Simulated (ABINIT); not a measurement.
Write the native input for ABINIT 10.8.3 (patched build) that does the following.

```yaml
Task: single point
Functional: PBEsol
Potentials_or_basis: JTH PAW PBE v2.0
Cutoff: 626 eV
k_mesh: 6 × 6 × 4
Occupations: fermi-dirac, width 0.05 eV
Spin: no spin polarisation
Fine-grid_cutoff: 1224.51 eV
Exchange_and_correlation_inside_the_PAW_spheres: full angular mesh (pawxcdev 0, this build's default; the released program takes 1)
```

ZrO2:

```
Zr O
1.0
     3.59610    0.00000    0.00000
     0.00000    3.59610    0.00000
     0.00000    0.00000    5.17700
Zr O
2 4
Cartesian
  1.7980 1.7980 2.5885
  0.0000 0.0000 0.0000
  1.7980 0.0000 4.1261
  1.7980 0.0000 1.5376
  0.0000 1.7980 3.6394
  0.0000 1.7980 1.0509
```

These files were run (other wordings do the same):

run.abi

```
# Pseudopotentials
pp_dirpath "./"
pseudos "Zr.GGA_PBE-JTH.xml, O.GGA_PBE-JTH.xml"

# Structure
acell 6.7956441168 6.7956441168 9.7831121472
rprim
     1.0000000000     0.0000000000     0.0000000000
     0.0000000000     1.0000000000     0.0000000000
     0.0000000000     0.0000000000     1.0000000000
ntypat 2
znucl 40 8
natom 6
typat 1 1 2 2 2 2
xred
     0.5000000000     0.5000000000     0.5000000000
     0.0000000000     0.0000000000     0.0000000000
     0.5000000000     0.0000000000     0.7970000000
     0.5000000000     0.0000000000     0.2970000000
     0.0000000000     0.5000000000     0.7030000000
     0.0000000000     0.5000000000     0.2030000000

# Plane-wave basis
ecut 23.0
pawecutdg 45.0

# k points
kptopt 1
ngkpt 6 6 4
nshiftk 1
shiftk 0.0 0.0 0.0

# Exchange and correlation
ixc -116133

# Bands and occupations
nband 29
occopt 3
tsmear 0.00183747

# SCF cycle
nstep 100
tolvrs 1.0e-9

# Output
iomode 3
prtwf 0
prtden 0
prteig 0
prtebands 0
enunit 2
```

Potentials or basis: JTH PAW PBE v2.0.

Command:

```console
$ abinit run.abi > log 2>&1
```

It gave:

```json
{
 "Pressure": "-2.5 GPa",
 "Largest force": "0.063 eV/Å",
 "Band gap on the k mesh": "3.95 eV, indirect (least direct gap 4.06 eV)",
 "Valence electrons inside the program's atomic spheres": "Zr 8.92; O 4.60"
}
```

Caveat: the PAW data sets were made with another functional, which shifts forces and pressure a little.

Run time: 68 s on 1 thread of Arm Neoverse V2, on a shared host, peak memory 0.18 GiB.
